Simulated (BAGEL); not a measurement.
# C3H6O (acetone) at B3LYP/cc-pVDZ (density fitting with qzvpp-jkfit)

Aim: the energy change on altering one bond length of C3H6O (acetone) at B3LYP/cc-pVDZ (density fitting with qzvpp-jkfit), from 2 runs. 

The results are computed with BAGEL 1.2.2.

3 further runs of the same task are left out: 3 set aside as unsound or not needed. Runs told in other sessions of the task aren't counted.

**Experimental background.**

From NIST CCCBDB, for the gas: dipole moment 2.88 D.

How close the calculation comes is told below.

## 1. The system as given

The species is C3H6O (10 atoms), meant as a singlet with charge 0. SMILES: `CC(C)=O`. The coordinates come from a PBE0-D4/def2-TZVP relaxation.

Bond lengths: C1–C2 1.506 Å, C2–C3 1.506 Å, C2–O4 1.206 Å, C1–H5 1.093 Å, C1–H6 1.094 Å, C1–H7 1.088 Å, C3–H8 1.094 Å, C3–H9 1.088 Å, C3–H10 1.093 Å. Some angles: C1–C2–C3 116.4°, C1–C2–O4 121.8°, C3–C2–O4 121.8°, C2–C1–H5 110.6°, C2–C1–H6 109.7°, C2–C1–H7 110.1°, C2–C3–H8 109.7°, C2–C3–H9 110.1°, C2–C3–H10 110.6°, H5–C1–H6 106.8°.

## 2. The energy at B3LYP/cc-pVDZ (density fitting with qzvpp-jkfit)

input.json

```json
{ "bagel": [

{
  "title": "molecule",
  "basis": "cc-pvdz.json",
  "df_basis": "qzvpp-jkfit",
  "angstrom": true,
  "geometry": [
    { "atom": "C", "xyz": [      -0.763500,       0.843700,      -0.605500 ] },
    { "atom": "C", "xyz": [       0.498000,       0.046700,      -0.400600 ] },
    { "atom": "C", "xyz": [       0.525100,      -0.866200,       0.797100 ] },
    { "atom": "O", "xyz": [       1.435000,       0.134800,      -1.154100 ] },
    { "atom": "H", "xyz": [      -1.637300,       0.186500,      -0.611300 ] },
    { "atom": "H", "xyz": [      -0.898500,       1.540800,       0.227000 ] },
    { "atom": "H", "xyz": [      -0.707800,       1.399400,      -1.539600 ] },
    { "atom": "H", "xyz": [      -0.233900,      -1.646100,       0.683600 ] },
    { "atom": "H", "xyz": [       1.506700,      -1.325600,       0.895800 ] },
    { "atom": "H", "xyz": [       0.276100,      -0.314000,       1.707400 ] }
  ]
},

{
  "title": "ks",
  "xc_func": "b3lyp"
},

{
  "title": "print",
  "file": "orbitals.molden",
  "orbitals": true
}

]}
```

The basis set cc-pVDZ is read from a file made from the Basis Set Exchange's data (not shown).

Run with:

```console
$ BAGEL_NUM_THREADS=1 BAGEL input.json > input.out
```

What it wrote:

```text
* using 1 threads per process

  ===============================================================
  ===============================================================

  *** Geometry ***

  { "atom" : "C", "xyz" : [     -1.442806,      1.594362,     -1.144229 ] },
  { "atom" : "C", "xyz" : [      0.941084,      0.088250,     -0.757024 ] },
  { "atom" : "C", "xyz" : [      0.992295,     -1.636881,      1.506301 ] },
  { "atom" : "O", "xyz" : [      2.711757,      0.254735,     -2.180933 ] },
  { "atom" : "H", "xyz" : [     -3.094049,      0.352434,     -1.155190 ] },
  { "atom" : "H", "xyz" : [     -1.697919,      2.911690,      0.428968 ] },
  { "atom" : "H", "xyz" : [     -1.337548,      2.644483,     -2.909422 ] },
  { "atom" : "H", "xyz" : [     -0.442007,     -3.110678,      1.291817 ] },
  { "atom" : "H", "xyz" : [      2.847250,     -2.505021,      1.692817 ] },
  { "atom" : "H", "xyz" : [      0.521753,     -0.593374,      3.226518 ] },

  Number of auxiliary basis functions:      410

  Since a DF basis is specified, we compute 2- and 3-index integrals:
    o Being stored without compression. Storage requirement is 0.024 GB

  Number of basis functions:       86
  Number of electrons      :       32

    * METHOD: MOLECULE                             0.19

  *** Kohn-Sham DFT ***

    * Removing 19009 points whose weight is below 1.00e-10
    * Grid points: 130051

  === Nuclear Repulsion ===
   119.9187136034

       - DIIS with orbital gradients will be used.

  === KS iteration (b3lyp / cc-pvdz.json) ===
      0       -160.97634977          0.11184966           0.43
      1       -156.15910899          0.12181371           0.42
      2       -125.74052285          0.22015798           0.42
      3       -173.17946250          0.16055169           0.41
      4       -185.63575096          0.11419074           0.41
      5       -189.02502697          0.08473842           0.41
      6       -189.08282717          0.07656445           0.42
      7       -176.64823322          0.13434141           0.43
      8       -192.84371558          0.02380064           0.42
      9       -192.46257462          0.03503295           0.41
     10       -193.16226447          0.00183003           0.41
     11       -193.16301448          0.00107902           0.40
     12       -193.16363667          0.00021399           0.39
     13       -193.16366037          0.00005013           0.40
     14       -193.16366162          0.00001988           0.40
     15       -193.16366190          0.00000359           0.40
     16       -193.16366190          0.00000088           0.40
     17       -193.16366190          0.00000023           0.40
     18       -193.16366190          0.00000026           0.39
     19       -193.16366190          0.00000006           0.40
     20       -193.16366190          0.00000001           0.40
    * SCF iteration converged.

    * Permanent dipole moment:
           (    0.825718,     0.077454,    -0.664175) a.u.

    * METHOD: KS                                   9.43

    * METHOD: PRINT                                0.02

  ===============================================================
```

Run time: 9.9 s. Hardware: 1 thread of Arm Neoverse V1, shared host; peak memory 0.49 GiB.

## 3. The distorted shape, same level

calc.json

```json
{ "bagel" : [

{
  "title" : "molecule",
  "basis" : "cc-pvdz.json",
  "df_basis" : "qzvpp-jkfit",
  "angstrom" : "true",
  "geometry" : [
    { "atom" : "C", "xyz" : [      -1.141923,       1.082783,      -0.666966 ] },
    { "atom" : "C", "xyz" : [       0.498000,       0.046700,      -0.400600 ] },
    { "atom" : "C", "xyz" : [       0.525100,      -0.866200,       0.797100 ] },
    { "atom" : "O", "xyz" : [       1.435000,       0.134800,      -1.154100 ] },
    { "atom" : "H", "xyz" : [      -2.015723,       0.425583,      -0.672766 ] },
    { "atom" : "H", "xyz" : [      -1.276923,       1.779883,       0.165534 ] },
    { "atom" : "H", "xyz" : [      -1.086223,       1.638483,      -1.601066 ] },
    { "atom" : "H", "xyz" : [      -0.233900,      -1.646100,       0.683600 ] },
    { "atom" : "H", "xyz" : [       1.506700,      -1.325600,       0.895800 ] },
    { "atom" : "H", "xyz" : [       0.276100,      -0.314000,       1.707400 ] }
  ]
},

{ "title" : "ks", "xc_func" : "b3lyp" },

{ "title" : "print", "file" : "orbitals.molden", "orbitals" : "true" }

]}
```

The basis set cc-pVDZ is read from a file made from the Basis Set Exchange's data (not shown).

Run with:

```console
$ BAGEL_NUM_THREADS=1 BAGEL calc.json > calc.out
```

What it wrote:

```text
* using 1 threads per process

  ===============================================================
  ===============================================================

  *** Geometry ***

  { "atom" : "C", "xyz" : [     -2.157922,      2.046163,     -1.260383 ] },
  { "atom" : "C", "xyz" : [      0.941084,      0.088250,     -0.757024 ] },
  { "atom" : "C", "xyz" : [      0.992295,     -1.636881,      1.506301 ] },
  { "atom" : "O", "xyz" : [      2.711757,      0.254735,     -2.180933 ] },
  { "atom" : "H", "xyz" : [     -3.809164,      0.804235,     -1.271343 ] },
  { "atom" : "H", "xyz" : [     -2.413035,      3.363491,      0.312814 ] },
  { "atom" : "H", "xyz" : [     -2.052664,      3.096284,     -3.025576 ] },
  { "atom" : "H", "xyz" : [     -0.442007,     -3.110678,      1.291817 ] },
  { "atom" : "H", "xyz" : [      2.847250,     -2.505021,      1.692817 ] },
  { "atom" : "H", "xyz" : [      0.521753,     -0.593374,      3.226518 ] },

  Number of auxiliary basis functions:      410

  Since a DF basis is specified, we compute 2- and 3-index integrals:
    o Being stored without compression. Storage requirement is 0.024 GB

  Number of basis functions:       86
  Number of electrons      :       32

    * METHOD: MOLECULE                             0.19

  *** Kohn-Sham DFT ***

    * Removing 18001 points whose weight is below 1.00e-10
    * Grid points: 131059

  === Nuclear Repulsion ===
   112.3157520505

       - DIIS with orbital gradients will be used.

  === KS iteration (b3lyp / cc-pvdz.json) ===
      0       -158.45721673          0.10837105           0.43
      1       -125.74824681          0.15649694           0.40
      2       -156.98776093          0.13137151           0.40
      3       -184.93651344          0.08747613           0.41
      4       -174.84708488          0.14029868           0.40
      5       -192.04146353          0.04107471           0.41
      6       -192.83315579          0.02209510           0.41
      7       -192.30208663          0.03634515           0.41
      8       -192.99513852          0.01317368           0.41
      9       -193.11620432          0.00251401           0.42
     10       -193.12040444          0.00066099           0.42
     11       -193.12063318          0.00022619           0.41
     12       -193.12065303          0.00011640           0.42
     13       -193.12065982          0.00002585           0.43
     14       -193.12066010          0.00001166           0.43
     15       -193.12066017          0.00000310           0.41
     16       -193.12066017          0.00000089           0.41
     17       -193.12066017          0.00000031           0.45
     18       -193.12066017          0.00000007           0.41
     19       -193.12066017          0.00000006           0.40
     20       -193.12066017          0.00000001           0.42
    * SCF iteration converged.

    * Permanent dipole moment:
           (    0.575247,     0.247173,    -0.712853) a.u.

    * METHOD: KS                                   9.59

    * METHOD: PRINT                                0.02

  ===============================================================
```

Wall time 10 s (1 thread of Arm Neoverse V1, shared host); peak memory 0.49 GiB.

## 4. Summary of results

At B3LYP/cc-pVDZ (density fitting with qzvpp-jkfit):

| quantity | value |
| --- | --- |
| first shape: total energy | -193.16366 Eh |
| first shape: dipole moment | 2.70 D |
| first shape: HOMO energy | -6.67 eV |
| first shape: LUMO energy | -0.28 eV |
| first shape: HOMO–LUMO gap | 6.39 eV |
| distorted shape: total energy | -193.12066 Eh |
| distorted shape: dipole moment | 2.41 D |
| distorted shape: HOMO energy | -6.63 eV |
| distorted shape: LUMO energy | -0.50 eV |
| distorted shape: HOMO–LUMO gap | 6.12 eV |
| energy change with the C1–C2 bond stretched from 1.506 to 1.958 Å | 1.170 eV |

What this shows: With the C1–C2 bond stretched from 1.506 to 1.958 Å the energy rises by 1.17 eV (113 kJ/mol). The first shape isn't relaxed at this level, so the change isn't measured from a minimum. Experiment gives 2.88 D for the dipole moment (NIST CCCBDB), so the computed value is 0.18 D (6 %) too low.
